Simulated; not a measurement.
# Ag: the effect of functional

Ag:

```
CELL_PARAMETERS angstrom
-1.67744 1.67744 1.67744
1.67744 -1.67744 1.67744
1.67744 1.67744 -1.67744
ATOMIC_POSITIONS crystal
Ag 0.00000 0.00000 0.00000
```

This isn't the form of Ag at room conditions, which is fcc.

The cell isn't the ideal one: volume scaled by 1.04.

Alike in all runs:

```yaml
Program: an electronic-structure code
Task: single point
Potentials_or_basis: all-electron LAPW, scalar-relativistic
Cutoff: 237 eV (chosen from the basis error)
Basis_error_allowed: 0.001 eV/atom
k_mesh: 11 × 11 × 11
Occupations: fermi-dirac, width 0.05 eV
Spin: no spin polarisation
```

**Question.** One run gave: pressure -9.8 GPa. Which functional did it use?
A. r2SCAN
B. LDA
C. PBEsol

**Answer.** C.

| functional | pressure (GPa) |
| --- | --- |
| LDA | -13.7 |
| PBEsol | -9.8 |
| r2SCAN | -6.5 |

Timing: 3 timed runs behind this took 3.6 to 5.8 s of wall time each, on one thread of Arm Neoverse N1 or Arm Neoverse V1. The hosts were shared, so the times are rough. The program was a development build.
